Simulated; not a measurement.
A sound run on TiCo (Pm-3m), start Co3↑ Co4↑ (DFT, PBE, PAW with the program's default frozen-core files, scalar-relativistic):

```yaml
crystal:
  lattice:
    - [0.0, 2.98611099, 2.98611099]
    - [2.98611099, 0.0, 0.0]
    - [0.0, 2.98611099, -2.98611099]
  atoms:
    - { symbol: Ti, position: [0.0, 0.0, 0.0] }
    - { symbol: Ti, position: [0.5, 0.0, 0.5] }
    - { symbol: Co, position: [0.5, 0.5, 0.0], spin: 1.0 }
    - { symbol: Co, position: [0.0, 0.5, 0.5], spin: 1.0 }
magnetization:
  spin_polarized: true
kpoints:
  mp_grid: { grid: [8, 12, 8] }
scf:
  occupations: { method: fermi_dirac, width: 0.03 }
  lower_state_search: "off"
hamiltonian:
  xc: pbe
  pseudopotentials: { kind: paw }
output:
  forces: true
  stress: true
  eigenvalues: true
  populations: true
```

It converged in 23 iterations. Site moments (μB): Ti1 -0.03, Ti2 -0.03, Co3 0.99, Co4 0.99. Cell moment 1.78 μB. Pressure -0.15 GPa.

The input is then changed, output keys apart:

```diff
-  occupations: { method: fermi_dirac, width: 0.03 }
+  occupations: { method: tetrahedron_uncorrected }
+  hubbard: { sites: [{ species: Ti, l: d, u_eff: 3.0 }], double_counting: fll }
```

Task: What does the program do with it?

Result: The calculation finished and met its thresholds. Free energy -15247.0579 eV against -15253.2534 eV (not comparable, since the functional, the files or the filling changed), cell moment 1.71 μB, pressure 4.06 GPa.
```
Ti: projections on atomic orbitals take those of the free atom [Ne] 3s2 3p6 3d2 4s2, of charge +0.00 (hamiltonian.pseudopotentials.projection_atoms); the dataset's partial waves leave at most 4.1e-7 of an orbital's norm unspanned inside its sphere
Co: projections on atomic orbitals take those of the free atom [Ne] 3s2 3p6 3d7 4s2, of charge +0.00 (hamiltonian.pseudopotentials.projection_atoms); the dataset's partial waves leave at most 1.4e-6 of an orbital's norm unspanned inside its sphere
Engine: dft
Pseudopotentials: kind: paw
Pseudopotential: Ti, paw, valence charge 12, recommended cutoff 420 eV (normal), Ti.paw
Pseudopotential: Co, paw, valence charge 17, recommended cutoff 420 eV (normal), Co.paw
Functional definition: PBE
  parameter kappa = 0.804
  parameter beta = 0.06672455060314922
  exchange = pbe_x(kappa = kappa, mu = beta*pi^2/3)
  correlation = pbe_c(beta = beta)
Crystal: 4 atoms, lattice volume = 53.253 Å³
Basis set: ecut = 420 eV, 1021 PW (Γ), exchange–correlation on 60×40×60 points (8 copies of the dense FFT grid, shifted against one another)
Bands: 36, of which v1, the nominal top of the filled ones, is band 29 counted from 1 (28 counted from 0)
Symmetry: 32 space group operations
[...]
  P = ⅓ Tr σ = 4.0574 GPa (40.574 kbar)
--- Band table (eV; the first three rows and the last of 210) ---
  k-point 0 ↑: bands = ["-78.8509", "-78.8422", "-42.1379", "-42.1379", "-42.1168", "-42.1168", "-42.1162", "-42.1123", "-40.8568", "-40.7911", "-17.1863", "-17.1863", "-16.9426", "-16.9426", "-16.9420", "-16.8936", "8.9634", "12.2466", "12.8364", "12.8365", "12.9877", "14.1179", "14.1179", "14.9822", "14.9839", "14.9839", "15.3479", "16.0647", "17.2606", "17.2606", "17.8182", "17.8193", "18.4453" …
  k-point 1 ↑: bands = ["-78.8508", "-78.8427", "-42.1380", "-42.1369", "-42.1186", "-42.1175", "-42.1160", "-42.1124", "-40.8533", "-40.7925", "-17.1791", "-17.1766", "-16.9540", "-16.9517", "-16.9404", "-16.8957", "9.1178", "12.2838", "12.8917", "12.8996", "13.0243", "14.1509", "14.2001", "14.9516", "14.9687", "15.0268", "15.1489", "15.8270", "17.0468", "17.4382", "17.7827", "17.8273", "18.4483" …
  k-point 2 ↑: bands = ["-78.8504", "-78.8440", "-42.1381", "-42.1343", "-42.1234", "-42.1196", "-42.1155", "-42.1127", "-40.8435", "-40.7969", "-17.1576", "-17.1492", "-16.9854", "-16.9775", "-16.9357", "-16.9015", "9.5675", "12.2722", "13.0367", "13.0855", "13.1341", "14.2451", "14.4299", "14.7181", "14.8591", "14.9195", "15.1231", "15.1991", "16.8535", "17.6995", "17.7358", "17.8515", "18.3052" …
  k-point 104 ↓: bands = ["-77.6286", "-77.6286", "-40.9546", "-40.9546", "-40.9532", "-40.9532", "-40.9279", "-40.9279", "-40.8631", "-40.8631", "-17.2650", "-17.2650", "-17.2620", "-17.2620", "-16.9645", "-16.9645", "12.7191", "12.7191", "13.1698", "13.1698", "14.6257", "14.6257", "14.6267", "14.6267", "16.9925", "16.9925", "17.1870", "17.1870", "17.1882", "17.1882", "17.2758", "17.2758", "18.19 …
Occupation matrices written to <dir>
--- Löwdin populations: 4 sites ---
  site symbol       q [e]    m [muB]
     0     Ti     11.7575    -0.1117
     1     Ti     11.7575    -0.1117
     2     Co     16.8485     1.0105
     3     Co     16.8485     1.0105
  spilling = 0.013587 (of n_electrons = 58.000000)
```

Of two timed runs behind this (inputs of 4 atoms), the shorter took 13 s of wall time and the longer 22 s, on 2 threads of Intel Xeon 6975P-C (Granite Rapids). Launch command: `dft run input.yaml --threads 2 --pin off --max-ram 6144MiB --backend cpu --events-out ev --progress --plain --runs-dir out`. The hosts were shared with other jobs. The program was a development build.
